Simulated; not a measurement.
RbAu:

```xyz
2
Lattice="4.0980 0.0000 0.0000 0.0000 4.0980 0.0000 0.0000 0.0000 4.0980" Properties=species:S:1:pos:R:3 pbc="T T T"
Au    0.0019    0.0037   -0.0042
Rb    2.0444    2.0572    2.0105
```

The cell isn't the ideal one: atoms moved at random, drawn with an rms of 0.05 Å.

A run of the program on this cell left the log below. Logs are shortened: lines on timing, memory, paths and dates and some standing lists are left out, and cuts for length are marked.

```text
Warning: RAYON_NUM_THREADS=1 ignored (pool sized by the plan → 1); use --threads N
Au: projections on atomic orbitals take those of the free atom 1s2 2s2 2p6 3s2 3p6 3d10 4s2 4p6 4d10 4f14 5s2 5p6 5d10 6s1, of charge +0.00 (hamiltonian.pseudopotentials.projection_atoms)
Rb: projections on atomic orbitals take those of the free atom 1s2 2s2 2p6 3s2 3p6 3d10 4s2 4p6 5s1, of charge +0.00 (hamiltonian.pseudopotentials.projection_atoms)
LAPW: plane waves up to 5.915 Å⁻¹, error target 1.0e-3 eV per atom; small_component_spin mean_spin; Rb in spheres of 1.645 Å, 25 of its electrons in bands, Dirac shells []; Au in spheres of 1.878 Å, 33 of its electrons in bands, Dirac shells [] (how accurate: hamiltonian.pseudopotentials.lapw.basis_error, Limitations)
Engine: dft, aarch64-unknown-linux-gnu
Pseudopotentials: kind: all_electron
Pseudopotential: Au, LAPW, valence charge 33, lapw/all_electron/scalar/gaussian/Au, Koelling and Harmon's equation, gaussian nucleus
Pseudopotential: Rb, LAPW, valence charge 25, lapw/all_electron/scalar/gaussian/Rb, Koelling and Harmon's equation, gaussian nucleus
Functional definition: PBE
  parameter kappa = 0.804
  parameter beta = 0.06672455060314922
  exchange = pbe_x(kappa = kappa, mu = beta*pi^2/3)
  correlation = pbe_c(beta = beta)
Crystal: 2 atoms, lattice volume = 68.820 Å³
Basis set: ecut = 133.2885589014384 eV, 251 PW (Γ), exchange–correlation at level 2
Bands: 35, of which v1, the nominal top of the filled ones, is band 29 counted from 1 (28 counted from 0)
Symmetry: 1 space group operations
Space group: P1 (ITA 1), of the structure as read, at distance tolerance 4.1e-5 Å
k-points: 172 of 343 (time reversal used)
[... 17 lines left out ...]
SCF 1 converged in 9 iterations: F = -598348.029347 eV  dr2 = 1.34e-8
SCF converged after 9 iterations
Free energy (F): -598348.029347 eV
Harris-Foulkes:  -598348.029347 eV  (|F-HF|=1.78e-8)
Internal energy: -598348.029346 eV  (E = F + TS)
E sigma→0 (E₀):  -598348.029346 eV
Entropy (-TS):   -0.000001 eV (-0.000 meV/atom)
Fermi energy:    9.263623 eV
--- Per-component energies (eV) ---
  E_band       = -3545.979370
  E_kinetic    = 672926.600085
  E_xc         = -12659.335914
  E_electrostatic = -1258615.293517  (all electrons and nuclei)
  E_smearing   = -0.000001  (= −TS)
  E_closure    = 0.000000  (closes the sum)
  E_atoms      = -598343.363048  (free atoms, spherical and without spin; not in F)
  Σ components = -598348.029347   (vs F -598348.029347, Δ=0.00e0)
  Basis errors (estimates in eV, not in F): energy 3.3e-4 per atom: plane waves 3.0e-4 (1.5e-4 summed), levels above the bands 2.0e-74, relativity 7.6e-8, radial functions 2.4e-5, core shells 2.4e-7; eigenvalues (radial functions only) 4.0e-5; not estimated: angular momenta, meshes, grids; target (lapw.basis_error) 1.0e-3; muffin-tin radii Rb 1.645 Å, Au 1.878 Å
--- Forces (eV/Å), atoms counted from 1 ---
  atom   1  Au    -0.00715107     0.00498506    -0.03814862
  atom   2  Rb     0.00715058    -0.00498470     0.03814576
  max |Σ_I F_I| component: 2.86e-6 eV/Å
--- Stress (GPa, compression-positive) ---
        0.999535      -0.000280       0.002154
       -0.000280       0.999620      -0.001500
        0.002154      -0.001500       0.995019
  P = ⅓ Tr σ = 0.9981 GPa (9.981 kbar)
--- Band table (eV; the first three rows and the last of 172) ---
  k-point 0: bands = ["-210.6077", "-210.6077", "-210.6077", "-94.8000", "-89.7729", "-89.7728", "-89.7720", "-89.7720", "-89.7720", "-67.8629", "-67.8627", "-67.8627", "-67.8627", "-67.8626", "-67.8626", "-67.8626", "-46.2547", "-46.2547", "-46.2546", "-17.8195", "-1.7973", "-1.7971", "-1.7971", "5.3041", "6.1816", "6.1822", "6.6826", "6.6831", "6.6831", "13.9109", "13.9178", "15.5693", "15.5696", "15.5780", "18.0632"]
  k-point 1: bands = ["-210.6077", "-210.6077", "-210.6077", "-94.8000", "-89.7729", "-89.7728", "-89.7720", "-89.7720", "-89.7720", "-67.8629", "-67.8627", "-67.8627", "-67.8627", "-67.8626", "-67.8626", "-67.8626", "-46.2547", "-46.2547", "-46.2546", "-17.8153", "-1.8845", "-1.7921", "-1.7921", "5.5505", "6.2002", "6.2659", "6.6705", "6.6705", "6.6894", "13.1778", "13.9116", "15.1921", "15.1923", "15.4292", "18.0266"]
  k-point 2: bands = ["-210.6077", "-210.6077", "-210.6077", "-94.8000", "-89.7729", "-89.7728", "-89.7720", "-89.7720", "-89.7720", "-67.8629", "-67.8627", "-67.8627", "-67.8627", "-67.8626", "-67.8626", "-67.8626", "-46.2551", "-46.2546", "-46.2546", "-17.8058", "-2.0702", "-1.7807", "-1.7807", "6.1098", "6.2426", "6.5829", "6.6433", "6.6433", "6.7046", "11.4086", "13.8965", "14.5700", "14.5702", "16.3588", "17.9420"]
  k-point 171: bands = ["-210.6077", "-210.6077", "-210.6077", "-94.8000", "-89.7729", "-89.7728", "-89.7720", "-89.7720", "-89.7720", "-67.8629", "-67.8627", "-67.8627", "-67.8627", "-67.8626", "-67.8626", "-67.8626", "-46.2554", "-46.2548", "-46.2547", "-17.7906", "-2.1730", "-1.8332", "-1.8318", "6.3700", "6.4382", "6.5079", "6.5926", "6.6461", "7.5029", "10.3454", "13.3508", "14.3828", "14.4085", "16.9032", "18.1754"]
--- Löwdin populations: 2 sites ---
  site symbol       q [e]
     0     Au     79.5661
     1     Rb     36.3632
  spilling = 0.000609 (of n_electrons = 116.000000)
```

Problem. What input gives this log?

Solution. Single point with PBE, no spin polarisation. The files as run (others can give the same):

input.yaml
```yaml
crystal:
  lattice:
    - [4.098, 0.0, 0.0]
    - [0.0, 4.098, 0.0]
    - [0.0, 0.0, 4.098]
  atoms:
    - { symbol: Au, position: [0.000455, 0.000911, -0.001016] }
    - { symbol: Rb, position: [0.498887, 0.502004, 0.490601] }
kpoints:
  mp_grid: { grid: [7, 7, 7] }
scf:
  occupations: { method: fermi_dirac, width: 0.05 }
hamiltonian:
  xc: pbe
  pseudopotentials: { kind: all_electron, lapw: { basis_error: 0.001 } }
output:
  forces: true
  stress: true
  eigenvalues: true
  populations: true
```

Potentials or basis: all-electron LAPW, scalar-relativistic.
Run with:
```sh
$ dft run input.yaml --threads 1 --pin off --max-ram 3072MiB --backend cpu --events-out ev --progress --plain --runs-dir out
```

Caveat: spin-orbit coupling is left out, which moves the levels of the heavy elements; an odd mesh through Γ misses points on the zone boundary, where band edges often lie.

The PBE single point behind this (2 atoms in its input) took 91 s of wall time on one thread of Arm Neoverse V1, with a peak memory of 0.53 GiB. The host was shared with other jobs. The program was a development build.
